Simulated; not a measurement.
**WS2: relaxing the atoms and phonons**

The task, for WS2: 2 runs in a chain (relaxing the atoms and phonons).

The COD entry's cell or inner coordinates are ideal or old and differ from later refinements, so a difference from it is no clean test against experiment.

Computed with an electronic-structure code (DFT r2SCAN, scalar-relativistic, plane waves, PAW, unless a step's input says otherwise).

**What was measured.**

From “The Effects of Exfoliation, Organic Solvents and Anodic Activation on Catalytic Hydrogen Evolution Reaction of Tungsten Disulfide”, 2017, arxiv:1709.00568, for a powder of WS2: Raman line 350.6 cm⁻¹.

The results are compared with them further down.

### 1 Starting point

It takes space group P6_3/mmc (No. 194, hexagonal). Conventional cell: a = 3.180 Å, b = 3.180 Å, c = 12.500 Å, α = 90.00°, β = 90.00°, γ = 120.00°. W (site symmetry -6m2) has 6 S at 2.41 Å as nearest neighbours. S (site symmetry 3m) has 3 W at 2.41 Å as nearest neighbours.

Coordinates:

```cif
data_structure
_symmetry_space_group_name_H-M 'P6_3/mmc'
_symmetry_Int_Tables_number 194
_cell_length_a 3.1800
_cell_length_b 3.1800
_cell_length_c 12.5000
_cell_angle_alpha 90.000
_cell_angle_beta 90.000
_cell_angle_gamma 120.000
_cell_volume 109.47
loop_
_atom_site_label
_atom_site_type_symbol
_atom_site_symmetry_multiplicity
_atom_site_Wyckoff_symbol
_atom_site_fract_x
_atom_site_fract_y
_atom_site_fract_z
_atom_site_occupancy
W1 W 2 c 0.33333 0.66667 0.25000 1
S1 S 4 f 0.33333 0.66667 0.62500 1
```

The structure rests on an entry of the Crystallography Open Database; cell or positions may have been set otherwise for this series.

### 2 Relaxing the atoms: WS2, no spin

The input, input.yaml:

```yaml
crystal:
  lattice:
    - [3.18, 0.0, 0.0]
    - [-1.59, 2.753960784, 0.0]
    - [0.0, 0.0, 12.5]
  atoms:
    - { symbol: W, position: [0.3333333333, 0.6666666667, 0.25] }
    - { symbol: W, position: [0.6666666667, 0.3333333333, 0.75] }
    - { symbol: S, position: [0.3333333333, 0.6666666667, 0.625] }
    - { symbol: S, position: [0.6666666667, 0.3333333333, 0.125] }
    - { symbol: S, position: [0.3333333333, 0.6666666667, 0.875] }
    - { symbol: S, position: [0.6666666667, 0.3333333333, 0.375] }
scf:
  occupations: { method: fixed }
output:
  forces: true
  stress: true
  eigenvalues: true
  write_density: true
  write_potential: true
  elf: true
  volumetric_format: npy
kpoints:
  mp_grid: { grid: [10, 10, 3] }
hamiltonian:
  xc: r2scan
relax:
  f_tol: 0.003
  max_steps: 60
```

Command:

```bash
$ dft run input.yaml --threads 8 --pin off --max-ram 32768MiB --backend cpu --events-out ev --progress --plain --runs-dir out
```

What it wrote:

```text
Warning: output.stress: scf.convergence.dr2_threshold = 9e-9 eV (the default of a walk held to its f_tol) is looser than the 6e-10 eV advised for a printed stress (1e-10 eV for each atom of the cell: 6). What an SCF threshold leaves in a stress goes as its square root, and in the free energy as the threshold itself, and one threshold admits the most on a small cell: of the crystals measured, under no hybrid functional and no lock of the moments, on runs that ended without the residual-converged pass, on stresses that held no estimate of that error, the worst erred by over 100 MPa in a component at 1e-7 eV an atom and by under 5 at 1e-10. Every solve of this run answers to scf.convergence.dr2_threshold, and the tensor of one is reported: a single SCF on the reported geometry and on this run's grids (its basis.xc_grid and basis.ecutrho_ratio typed), with scf.convergence.dr2_threshold at 6e-10 eV or tighter, prints it and tightens no other solve. Else set scf.convergence.dr2_threshold to 6e-10 eV or tighter. The threshold is an SCF's pass mark: one that does not reach it within its budget of iterations ends unconverged, or closes short of it on a stop that the run arms, and scf.convergence.dr2_threshold's page says what that costs each kind of run
Warning: RAYON_NUM_THREADS=8 ignored (pool sized by the plan → 8); use --threads N
Engine: dft, x86_64-unknown-linux-gnu
Pseudopotentials: kind: paw
Pseudopotential: W, paw, valence charge 14, recommended cutoff 500 eV (meta_gga), W.paw
Pseudopotential: S, paw, valence charge 6, recommended cutoff 500 eV (meta_gga), S.paw
Functional definition: r2SCAN
  parameter k0 = 0.174
  parameter k1 = 0.065
  parameter a1 = 4.9479
  exchange = r2scan_x(k0 = k0, k1 = k1, a1 = a1)
  correlation = r2scan_c
Crystal: 6 atoms, lattice volume = 109.470 Å³
Basis set: ecut = 500 eV, 2775 PW (Γ), exchange–correlation on 96×96×384 points (64 copies of the dense FFT grid, shifted against one another)
Bands: 32, of which v1, the nominal top of the filled ones, is band 26 counted from 1 (25 counted from 0)
Symmetry: 24 space group operations
Space group: P63/mmc (ITA 194), of the structure as read, at distance tolerance 4.8e-5 Å
k-points: 28 of 300
Non-local potential: W, projectors of the file, l = 0: 3, l = 1: 2, l = 2: 2, l = 3: 1
Non-local potential: S, projectors of the file, l = 0: 2, l = 1: 2, l = 2: 2
PAW form: soft (Blöchl's): semilocal exchange-correlation on the pseudo side does not see the compensation charge
PAW frozen core: W, regenerated for the run's functional (the file was generated under x = pbe(κ = 0.804, μ = 0.2195149727645171), c = pbe(β = 0.06672455060314922))
PAW frozen core: S, regenerated for the run's functional (the file was generated under x = pbe(κ = 0.804, μ = 0.2195149727645171), c = pbe(β = 0.06672455060314922))
PAW one-centre angular grid: W, 590 points (default); XC on 160 Gauss nodes
PAW one-centre angular grid: S, 302 points (default); XC on 160 Gauss nodes
Initial density: superposition of atomic densities (neutral atoms: chi_scale 0, normalization atom), corrected by the library's trained network
Initial wavefunctions: pseudopotential atomic-orbital guess
Functional: x = r2scan, c = r2scan; τ floored in thin density (d = 2e-4 eV/Å³)
SCF iter   1: F=—  HF=-24423.141231 eV  |F-HF|=—  |Δ(HF+E_count)|=         —  Δρ=7.80e-3  dr2=4.27e-2  dr2_τ=1.63e-1  ethr=1.77e-3  ⟨swp⟩=5.0  Hψ=3638  notcnv=0  defer=82
preconditioner: auto → Resta (q_TF=auto, 2.410 Å⁻¹)  ε∞=6.8  [insulator: Δε(μ)=1.214 eV  Ē_g=8.820 eV  n_scr=26 (ndim 8)  ℏωp=21.3 eV  f_vac=0.025  ε∞_Penn≈6.8]
SCF iter   2: F=—  HF=-24423.278306 eV  |F-HF|=—  |Δ(HF+E_count)|=   1.37e-1  Δρ=4.60e-3  dr2=1.51e-2  dr2_τ=1.99e-3  ethr=8.20e-5  ⟨swp⟩=2.4  Hψ=1706  notcnv=0  defer=108
SCF iter   3: F=—  HF=-24423.282541 eV  |F-HF|=—  |Δ(HF+E_count)|=   4.24e-3  Δρ=2.66e-3  dr2=3.68e-3  dr2_τ=3.46e-4  ethr=2.91e-5  ⟨swp⟩=2.3  Hψ=1197  notcnv=0  defer=110
SCF iter   4: F=—  HF=-24423.285887 eV  |F-HF|=—  |Δ(HF+E_count)|=   3.35e-3  Δρ=2.23e-4  dr2=5.17e-5  dr2_τ=6.55e-6  ethr=7.08e-6  ⟨swp⟩=2.5  Hψ=1440  notcnv=0  defer=110
SCF iter   5: F=—  HF=-24423.285915 eV  |F-HF|=—  |Δ(HF+E_count)|=   2.79e-5  Δρ=7.09e-5  dr2=9.84e-6  dr2_τ=4.45e-7  ethr=9.94e-8  ⟨swp⟩=2.1  Hψ=1412  notcnv=0  defer=95
SCF iter   6: F=—  HF=-24423.285919 eV  |F-HF|=—  |Δ(HF+E_count)|=   3.61e-6  Δρ=1.34e-5  dr2=3.56e-7  dr2_τ=4.09e-8  ethr=1.89e-8  ⟨swp⟩=2.0  Hψ=1298  notcnv=0  defer=95
SCF iter   7: F=-24423.285919 eV  HF=-24423.285919 eV  |F-HF|=8.21e-9  |Δ(HF+E_count)|=   1.65e-7  Δρ=2.73e-6  dr2=5.71e-9  dr2_τ=6.27e-10  ethr=4.33e-10  ⟨swp⟩=16.4  Hψ=7646  notcnv=0
SCF 1 converged in 7 iterations: F = -24423.285919 eV  dr2 = 5.71e-9
relax step   1: F+E_penalty+E_count = -24423.28591891 eV  Δ(F+E_penalty+E_count) = +0.000e0 eV  max|allowed force component| = 1.160e-1 eV/Å  Δτ_max = 0.0000 Å  (7 SCF iters, dr2 threshold 2.25e-7 eV, accepted)
Initial density: handed on by an earlier stage of this run
Initial wavefunctions: those handed on with the density
iter 1 solved again at ethr=1.40e-6 eV; its pass at ethr=3.10e-3 eV (dr2=7.28e-4 eV) is discarded
SCF iter   1: F=—  HF=-24423.286149 eV  |F-HF|=—  |Δ(HF+E_count)|=         —  Δρ=7.89e-4  dr2=7.35e-4  dr2_τ=1.28e-3  ethr=1.40e-6  ⟨swp⟩=2.1  Hψ=2939  notcnv=0  defer=111
preconditioner: auto → Resta (q_TF=auto, 2.410 Å⁻¹)  ε∞=6.8  [insulator: Δε(μ)=1.235 eV  Ē_g=8.871 eV  n_scr=26 (ndim 8)  ℏωp=21.3 eV  f_vac=0.022  ε∞_Penn≈6.8]
SCF iter   2: F=—  HF=-24423.286623 eV  |F-HF|=—  |Δ(HF+E_count)|=   4.74e-4  Δρ=3.92e-4  dr2=1.31e-4  dr2_τ=1.77e-5  ethr=1.40e-6  ⟨swp⟩=2.0  Hψ=1413  notcnv=0  defer=112
SCF iter   3: F=—  HF=-24423.286624 eV  |F-HF|=—  |Δ(HF+E_count)|=   6.41e-7  Δρ=1.88e-4  dr2=3.54e-5  dr2_τ=2.58e-6  ethr=2.51e-7  ⟨swp⟩=2.9  Hψ=1364  notcnv=0  defer=112
SCF iter   4: F=-24423.286625 eV  HF=-24423.286625 eV  |F-HF|=2.23e-7  |Δ(HF+E_count)|=   1.10e-6  Δρ=2.59e-5  dr2=8.05e-7  dr2_τ=2.81e-8  ethr=1.62e-9  ⟨swp⟩=14.8  Hψ=8552  notcnv=0
SCF 2 converged in 4 iterations: F = -24423.286625 eV  dr2 = 8.05e-7
relax step   2: F+E_penalty+E_count = -24423.28662504 eV  Δ(F+E_penalty+E_count) = -7.061e-4 eV  max|allowed force component| = 7.762e-2 eV/Å  Δτ_max = 0.0090 Å  (4 SCF iters, dr2 threshold 8.41e-7 eV, accepted)
SCF iter   1: F=—  HF=-24423.287116 eV  |F-HF|=—  |Δ(HF+E_count)|=         —  Δρ=3.14e-4  dr2=1.13e-4  dr2_τ=2.03e-4  ethr=2.23e-6  ⟨swp⟩=2.7  Hψ=1972  notcnv=0  defer=112
preconditioner: auto → Resta (q_TF=auto, 2.410 Å⁻¹)  ε∞=6.8  [insulator: Δε(μ)=1.229 eV  Ē_g=8.863 eV  n_scr=26 (ndim 8)  ℏωp=21.3 eV  f_vac=0.021  ε∞_Penn≈6.8]
SCF iter   2: F=—  HF=-24423.287183 eV  |F-HF|=—  |Δ(HF+E_count)|=   6.70e-5  Δρ=1.56e-4  dr2=1.87e-5  dr2_τ=2.69e-6  ethr=2.18e-7  ⟨swp⟩=2.0  Hψ=1629  notcnv=0  defer=108
SCF iter   3: F=—  HF=-24423.287183 eV  |F-HF|=—  |Δ(HF+E_count)|=   2.81e-7  Δρ=7.35e-5  dr2=4.97e-6  dr2_τ=3.98e-7  ethr=3.60e-8  ⟨swp⟩=2.4  Hψ=1233  notcnv=0  defer=108
SCF iter   4: F=-24423.287183 eV  HF=-24423.287183 eV  |F-HF|=2.95e-8  |Δ(HF+E_count)|=   5.40e-9  Δρ=9.26e-6  dr2=8.44e-8  dr2_τ=3.60e-9  ethr=7.24e-10  ⟨swp⟩=13.1  Hψ=7781  notcnv=0
SCF 3 converged in 4 iterations: F = -24423.287183 eV  dr2 = 8.44e-8
relax step   3: F+E_penalty+E_count = -24423.28718292 eV  Δ(F+E_penalty+E_count) = -5.579e-4 eV  max|allowed force component| = 2.334e-4 eV/Å  Δτ_max = 0.0036 Å  (4 SCF iters, dr2 threshold 3.77e-7 eV, accepted)
iter 1 solved again at ethr=1.62e-10 eV; its pass at ethr=3.10e-3 eV (dr2=8.44e-8 eV) is discarded
SCF iter   1: F=—  HF=-24423.287183 eV  |F-HF|=—  |Δ(HF+E_count)|=         —  Δρ=9.26e-6  dr2=8.44e-8  dr2_τ=3.60e-9  ethr=1.62e-10  ⟨swp⟩=1.0  Hψ=2464  notcnv=0
preconditioner: auto → Resta (q_TF=auto, 2.410 Å⁻¹)  ε∞=6.8  [insulator: Δε(μ)=1.230 eV  Ē_g=8.861 eV  n_scr=26 (ndim 8)  ℏωp=21.3 eV  f_vac=0.021  ε∞_Penn≈6.8]
SCF iter   2: F=—  HF=-24423.287183 eV  |F-HF|=—  |Δ(HF+E_count)|=   2.72e-8  Δρ=5.98e-6  dr2=3.78e-8  dr2_τ=8.51e-10  ethr=1.62e-10  ⟨swp⟩=1.0  Hψ=857  notcnv=0
SCF iter   3: F=-24423.287183 eV  HF=-24423.287183 eV  |F-HF|=2.48e-9  |Δ(HF+E_count)|=   1.70e-8  Δρ=1.04e-6  dr2=3.97e-9  dr2_τ=4.66e-10  ethr=1.73e-11  ⟨swp⟩=7.0  Hψ=5967  notcnv=0
SCF 4 converged in 3 iterations: F = -24423.287183 eV  dr2 = 3.97e-9
relax step   4: F+E_penalty+E_count = -24423.28718293 eV  Δ(F+E_penalty+E_count) = -1.221e-8 eV  max|allowed force component| = 2.335e-4 eV/Å  Δτ_max = 0.0000 Å  (3 SCF iters, accepted)
iter 1 solved again at ethr=7.64e-12 eV; its pass at ethr=3.10e-3 eV (dr2=3.97e-9 eV) is discarded
SCF iter   1: F=—  HF=-24423.287183 eV  |F-HF|=—  |Δ(HF+E_count)|=         —  Δρ=1.04e-6  dr2=3.97e-9  dr2_τ=4.66e-10  ethr=7.64e-12  ⟨swp⟩=1.0  Hψ=2912  notcnv=0
SCF iter   2: F=-24423.287183 eV  HF=-24423.287183 eV  |F-HF|=9.46e-11  |Δ(HF+E_count)|=  1.20e-10  Δρ=5.20e-7  dr2=5.98e-10  dr2_τ=8.54e-11  ethr=7.64e-12  ⟨swp⟩=8.1  Hψ=5067  notcnv=0
SCF 5 converged in 2 iterations: F = -24423.287183 eV  dr2 = 5.98e-10
SCF converged after 2 iterations
Free energy (F): -24423.287183 eV
Harris-Foulkes:  -24423.287183 eV  (|F-HF|=9.46e-11)
Internal energy: -24423.287183 eV  (E = F + TS)
E sigma→0 (E₀):  -24423.287183 eV
Fermi energy:    11.154389 eV
--- Per-component energies (eV) ---
  E_band       = -437.595453
  E_kinetic    = 1333.542426
  E_local      = -3655.918106  (includes V_loc(G=0)·N_el)
  E_nonlocal   = 115.560150
  E_hartree    = 1456.023735
  E_xc         = -866.820426
  E_vxc        = -900.138937  (∫ρ·V_xc dr)
  E_paw        = -19624.407245  (= ΣΔE_a)
  E_vpaw       = -287.190578  (= ΣTr[D̂ρ^β])
  E_aug_tail   = -0.000096  (compensation charges beyond the density's cutoff)
  E_vtau       = 44.502641  (kinetic-family band-sum trace: ∫τ·v_τ [+ j·A + Jᵃ·Aᵃ] dr)
  E_ewald      = -3179.652658
  E_core_change = -1.614965  (= ΣΔE_core)
  E_smearing   = -0.000000  (= −TS)
  E_closure    = 0.000000  (closes the sum)
  Σ components = -24423.287183   (vs F -24423.287183, Δ=0.00e0)
--- Forces (eV/Å), atoms counted from 1 ---
  atom   1  W      0.00000000     0.00000000    -0.00000000
  atom   2  W      0.00000000    -0.00000000     0.00000000
  atom   3  S     -0.00000000     0.00000000    -0.00023665
  atom   4  S      0.00000000     0.00000000    -0.00023665
  atom   5  S     -0.00000000     0.00000000     0.00023665
  atom   6  S      0.00000000     0.00000000     0.00023665
  max |Σ_I F_I| component: 5.78e-18 eV/Å
--- Stress (GPa, compression-positive) ---
        0.467145       0.000000      -0.000000
        0.000000       0.467145      -0.000000
       -0.000000      -0.000000       1.460797
  P = ⅓ Tr σ = 0.7984 GPa (7.984 kbar)
--- Band table (eV; the first three rows and the last of 28) ---
  k-point 0: bands = ["-65.4131", "-65.4131", "-29.0506", "-29.0506", "-28.8942", "-28.8942", "-28.8942", "-28.8942", "-5.1550", "-4.9711", "-3.4877", "-3.1311", "3.3475", "4.2858", "7.3160", "7.3768", "7.3768", "7.3890", "7.3890", "8.6523", "8.6523", "8.6957", "8.6957", "9.4369", "10.0319", "11.1544", "13.5365", "13.5365", "13.5443", "13.5443", "13.6245", "13.6245"]
  k-point 1: bands = ["-65.4131", "-65.4131", "-29.0506", "-29.0506", "-28.8942", "-28.8942", "-28.8942", "-28.8942", "-5.1145", "-5.0233", "-3.3942", "-3.2168", "3.5443", "4.0014", "7.3798", "7.3798", "7.3859", "7.3859", "7.7609", "8.6631", "8.6631", "8.6848", "8.6848", "8.6914", "10.5686", "11.0116", "13.5338", "13.5338", "13.5349", "13.5349", "13.6702", "13.6702"]
  k-point 2: bands = ["-65.4113", "-65.4113", "-29.0441", "-29.0441", "-28.9294", "-28.9294", "-28.9023", "-28.9023", "-4.9836", "-4.8000", "-3.4194", "-3.0785", "3.5497", "4.4860", "6.9509", "6.9745", "7.0180", "7.5380", "7.5573", "8.0532", "8.3909", "8.4399", "8.7437", "9.6337", "10.0233", "10.8314", "13.3173", "13.4299", "13.4619", "13.5176", "13.5476", "13.6411"]
  k-point 27: bands = ["-65.3921", "-65.3921", "-29.1792", "-29.1792", "-29.1025", "-29.1025", "-28.9746", "-28.9746", "-2.5971", "-2.5775", "-2.4307", "-2.4111", "4.4660", "4.5263", "4.6455", "4.6720", "5.9427", "5.9496", "6.2643", "6.3610", "6.9776", "7.1152", "7.9940", "8.1232", "10.2350", "10.3114", "12.5640", "12.5758", "13.7673", "14.2222", "14.5574", "14.6532"]
--- Relaxed structure (4 steps of the walk, 4 accepted, 0 SCFs on fresh bases) ---
  F+E_penalty+E_count = -24423.28718293 eV   max|allowed force component| = 2.335e-4 eV/Å
  atoms:
    - { symbol: W, position: [0.3333333333333333, 0.6666666666666666, 0.25000000000000006] }
    - { symbol: W, position: [0.6666666666666665, 0.3333333333333333, 0.7500000000000001] }
    - { symbol: S, position: [0.3333333333333333, 0.6666666666666666, 0.625435696916041] }
    - { symbol: S, position: [0.6666666666666665, 0.3333333333333333, 0.12543569691604087] }
    - { symbol: S, position: [0.3333333333333333, 0.6666666666666666, 0.8745643030839594] }
    - { symbol: S, position: [0.6666666666666665, 0.3333333333333333, 0.3745643030839592] }
```

Wall time 13 s (8 threads of Intel Xeon Platinum 8259CL at 2.50GHz (Skylake/Cascade Lake), shared host); peak memory 0.91 GiB.

Step by step:

| step | E - E(step 1) (eV/cell) | largest force component (eV/Å) |
| --- | --- | --- |
| 1 | 0.0000 | 0.1160 |
| 2 | -0.0007 | 0.0776 |
| 3 | -0.0013 | 0.0002 |
| 4 | -0.0013 | 0.0002 |

Step 1 is the start.

Density in a lattice plane of the grid's cell (edges 3.18 and 12.50 Å, at 0.333 of the third edge), which holds W and S.

Values in e/Å³, 12 rows by 6 columns:
```
0.25 0.37 0.26 0.11 0.07 0.10
0.44 0.50 0.45 0.44 0.61 0.44
0.50 0.26 0.58 4.40 4.19 4.28
0.44 0.50 0.45 0.42 0.53 0.42
0.25 0.37 0.26 0.11 0.07 0.10
0.04 0.03 0.04 0.06 0.07 0.06
0.25 0.09 0.26 0.92 1.18 0.91
0.44 0.23 0.45 1.06 1.07 1.04
0.50 1.00 0.57 0.28 0.25 0.28
0.44 0.23 0.45 1.04 1.01 1.02
0.25 0.09 0.26 0.92 1.18 0.91
0.04 0.03 0.04 0.05 0.07 0.05
```
Columns run along the first of these edges and rows up along the second, over one cell in 6 and 12 even steps from the bottom left corner. Atoms in the plane (fractional): W at (0.67, 0.75), S at (0.67, 0.13), S at (0.67, 0.37).

ELF in the same plane.

Ten even steps from ' ' (0.02) to '@' (0.95):
```
==##==      
##%%##::  ::
######--::--
::++::==##==
::--::##  ##
::++::==##==
######--::--
##%%##::  ::
==**==      
      ..--..
==  ==@@@@@@
##..##%%==%%
##..####..##
::..::******
::==::......
::..::******
##..####..##
##..##%%==%%
==  ==@@@@@@
        ::  
```
Columns run along the first of these edges and rows up along the second, over one cell in 6 and 20 even steps from the bottom left corner. Atoms in the plane (fractional): W at (0.67, 0.75), S at (0.67, 0.13), S at (0.67, 0.37).

Both are smooth fields of the valence electrons: close to the nuclei they are not physical.

Maxima of ELF outside the ion cores: 0.96 beside S, off the lines to its neighbours, 0.9 Å from S; 0.87 on the S–W line, 0.8 Å from S; 0.55 between the atoms, 1.8 Å from W.

(Part 1 of 2 ends here.)
